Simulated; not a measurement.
A run of the program:

The input input.yaml:

```yaml
crystal:
  lattice:
    - [5.5333869869, 0.0, 0.0]
    - [0.0, 3.18493435, 0.0]
    - [0.0, 0.0, 6.1312627877]
  atoms:
    - { symbol: Ru, position: [0.01394081, 0.75, 0.20712388] }
    - { symbol: Ru, position: [0.98605919, 0.25, 0.79287612] }
    - { symbol: Ru, position: [0.51394081, 0.75, 0.29287612] }
    - { symbol: Ru, position: [0.48605919, 0.25, 0.70712388] }
    - { symbol: P, position: [0.81028843, 0.75, 0.56585528] }
    - { symbol: P, position: [0.18971157, 0.25, 0.43414472] }
    - { symbol: P, position: [0.31028843, 0.75, 0.93414472] }
    - { symbol: P, position: [0.68971157, 0.25, 0.06585528] }
hamiltonian:
  xc: pbe
  pseudopotentials: { kind: paw }
kpoints:
  mp_grid: { grid: [5, 8, 5] }
scf:
  occupations: { method: gaussian, width: 0.011 }
output:
  forces: true
  stress: true
  eigenvalues: true
  write_density: true
  write_potential: true
  elf: true
  volumetric_format: npy
```

Potentials or basis: built-in PAW.

The run is started by

```console
$ dft run input.yaml --threads 4 --pin off --max-ram 11264MiB --backend cpu --events-out ev --progress --plain --runs-dir out
```

Hardware: 4 threads of Arm Neoverse N1, with other jobs on the host.

Question: How long does it take, and how much memory?

Answer: Wall time 13 s on 4 threads of Arm Neoverse N1, on a shared host, peak memory 0.6 GiB. Counts: scf iterations 6, plane waves 2141, k points 45, bands 51.
